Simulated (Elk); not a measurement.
Structure from Materials Project entry mp-10879 (possibly hypothetical), not relaxed further.

A run on CeAl: DFT, PBE+U, all-electron APW+lo, Dirac cores, scalar-relativistic bands with second-variational spin-orbit coupling (Elk 11.2.3 with local patches). The input:

```
tasks
  0
  110
  115
  15

xctype
  20

rgkmax
  8.0

gmaxvr
  16.0

lmaxapw
  10

lmaxo
  7

lmaxi
  3

nrmtscf
  2.0

nempty
  10

epspot
  1e-06

epsengy
  1e-05

maxscl
  120

hmaxvr
  6.0

lradstp
  4

swidth
  0.001

reducebf
  0.5

spinpol
  .true.

cmagz
  .true.

tforce
  .true.

spinorb
  .true.

sppath
  './'

avec
  6.94164246743 0.00000000000 0.00000000000
  0.00000000000 6.94164246743 0.00000000000
  0.00000000000 0.00000000000 6.94164246743

atoms
  2
  'Ce.in'
  1
  0.500000000000 0.500000000000 0.500000000000   0.000 0.000 -0.500
  'Al.in'
  1
  0.000000000000 0.000000000000 0.000000000000   0.000 0.000 0.000

ngridk
  8 8 8

dft+u
  1 1
  1 3 0.220496 0.022050
```

Sphere radii set in the species files: Al 2.20, Ce 2.80 bohr.

Total energy and RMS change of the potential by loop (first and last loops):

| loop | E (Ha) | RMS ΔV (Ha) |
| --- | --- | --- |
| 1 | -9108.150026 | – |
| 2 | -9086.959495 | 2.25e+00 |
| 3 | -9109.160400 | 1.42e+00 |
| 4 | -9083.074746 | 1.54e+00 |
| 5 | -9085.390133 | 2.95e+00 |
| 113 | -9108.192055 | 2.55e-05 |
| 114 | -9108.192033 | 2.96e-05 |
| 115 | -9108.192016 | 2.90e-05 |
| 116 | -9108.192008 | 2.43e-05 |
| 117 | -9108.192010 | 1.73e-05 |
| 118 | -9108.192017 | 1.07e-05 |
| 119 | -9108.192016 | 6.31e-06 |
| 120 | -9108.192027 | – |

Can this result be used?

No. The loop stopped after 120 iterations without meeting its targets.

The Elk run behind this (2 atoms in its input) lasted 29 min of wall time on one thread (processor not recorded).
